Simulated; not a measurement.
Theory: DFT PBE, scalar-relativistic, plane waves, PAW. All cells share a 420 eV cutoff and Γ-centred k meshes spaced at most about 0.3 Å⁻¹ (about 0.25 or finer for metals, 2π included). No spin polarisation.

Each guess is relaxed in cell and atoms at zero pressure, on a coarse mesh first where it starts far from rest and then on a converged one. The steps can't lower the symmetry of the start, but it can rise. Energies are static (0 K, no zero-point motion).

This guess for Ca3GeN isn't its lowest structure:

```
CELL_PARAMETERS angstrom
5.44666 0.00000 0.00000
-2.72333 4.71694 0.00000
0.00000 0.00000 4.88117
ATOMIC_POSITIONS crystal
Ca 0.50000 0.00000 0.50000
Ca 0.00000 0.50000 0.50000
Ca 0.50000 0.50000 0.50000
Ge 0.00000 0.00000 0.50000
N 0.00000 0.00000 0.00000
```

**Question.** Where does the relaxation end?

**Answer.** P6/mmm at 25.1 Å³/atom → P6/mmm at 30.7 Å³/atom. Conventional cell: a = 6.840 Å, c = 3.785 Å. Around Ca lie 2 Ge at 3.42 Å, 4 Ca at 3.42 Å, 2 Ca at 3.78 Å and 4 N at 3.91 Å; Ge is surrounded by 2 N at 1.89 Å and 6 Ca at 3.42 Å; N has 2 Ge at 1.89 Å, 2 N at 3.78 Å and 12 Ca at 3.91 Å.

```cif
data_structure
_symmetry_space_group_name_H-M 'P6/mmm'
_symmetry_Int_Tables_number 191
_cell_length_a 6.8396
_cell_length_b 6.8396
_cell_length_c 3.7850
_cell_angle_alpha 90.000
_cell_angle_beta 90.000
_cell_angle_gamma 120.000
_cell_volume 153.34
loop_
_atom_site_label
_atom_site_type_symbol
_atom_site_symmetry_multiplicity
_atom_site_Wyckoff_symbol
_atom_site_fract_x
_atom_site_fract_y
_atom_site_fract_z
_atom_site_occupancy
Ca1 Ca 3 g 0.50000 0.00000 0.50000 1
Ge1 Ge 1 b 0.00000 0.00000 0.50000 1
N1 N 1 a 0.00000 0.00000 0.00000 1
```

**Question.** How far does this end lie above the lowest form of Ca3GeN relaxed in the same way, and what is that form?

**Answer.** It lies 1.27 eV/atom above the lowest of the 5 forms computed, a structure that the Crystallography Open Database (COD) lists, of the antiperovskite type. Space group Pm-3m (No. 221), cubic, a = 4.817 Å. Around Ca lie 2 N at 2.41 Å, 4 Ge at 3.41 Å and 8 Ca at 3.41 Å; around Ge lie 12 Ca at 3.41 Å; N is surrounded by 6 Ca at 2.41 Å. That form has 22.4 Å³/atom and no gap on its mesh, nor has the guess's end. Counting Ge or N atoms around Ca (for each partner element, those within 1.25 times its shortest distance or 1.15 times the sum of covalent radii, where it is the nearest in units of that sum or under 1.3; a plus sign parts groups by distance over the sum of covalent radii), the guess's end has Ca 2 and the lowest form has Ca 2+4.

A magnetic state wasn't ruled out in cells without spin, among them Pm-3m, P6/mmm. Some types were kept out of the candidates beforehand, so the set may lack a known form.
